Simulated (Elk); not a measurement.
Runs of Elk 11.2.3 (patched build) on BaZrO3. Symmetry: Pm-3m, No. 221, cubic system. The conventional cell has a = 4.191 Å, b = 4.191 Å, c = 4.191 Å, α = 90.00°, β = 90.00°, γ = 90.00°. Ba (site symmetry m-3m) has 12 O at 2.96 Å as nearest neighbours. Zr (site symmetry m-3m) has 6 O at 2.10 Å as nearest neighbours. O (site symmetry 4/mmm) has 2 Zr at 2.10 Å as nearest neighbours. 

```tsv
task	level	potentials or basis	tasks	muffin-tin radii	gmaxvr	lmaxapw	nxlo	rgkmax	gap on the mesh (eV)
single point	PBEsol	APW+lo converged	[0, 33, 43, 53]	Ba 2.35, O 1.51, Zr 2.18 bohr	20	10	2	10	3.16
band structure	LDA	APW+lo	[0, 21]	Zr 2.18, O 1.51, Ba 2.35 bohr	14	9	-	8	3.12
band structure	PBEsol	APW+lo	[0, 21]	Zr 2.18, O 1.51, Ba 2.35 bohr	14	9	-	8	3.15
band structure	TB-mBJ	APW+lo	[0, 21]	Zr 2.18, O 1.51, Ba 2.35 bohr	14	9	-	8	(a)
```

Alike in all rows: no spin polarisation; cell as given; k mesh 6 × 6 × 6; smearing fermi-dirac 0.05 eV.

**Question.** Estimate the missing entries.

**Answer.** (a) 4.12.

Caveats: spin-orbit coupling is left out, which moves the levels of the heavy elements; this is a model potential without an energy functional, so only levels have meaning (some runs).

A k mesh can miss the band edges, and the runs leave out spin-orbit coupling on Ba, Zr.

Not every run made on this cell is shown here.

Wall time of the runs with 5 atoms in the input: LDA band structure, 65 s; PBEsol band structure, 71 s; PBEsol single point, 82 s; TB-mBJ band structure, 5.7 min. They ran on 8 threads of AMD EPYC 9R45 (Zen 5) or Intel Xeon at 2.5 GHz (Skylake/Cascade Lake). Launch command: `OMP_NUM_THREADS=8 elk`. This isn't a like-for-like benchmark. The hosts were shared with other jobs.
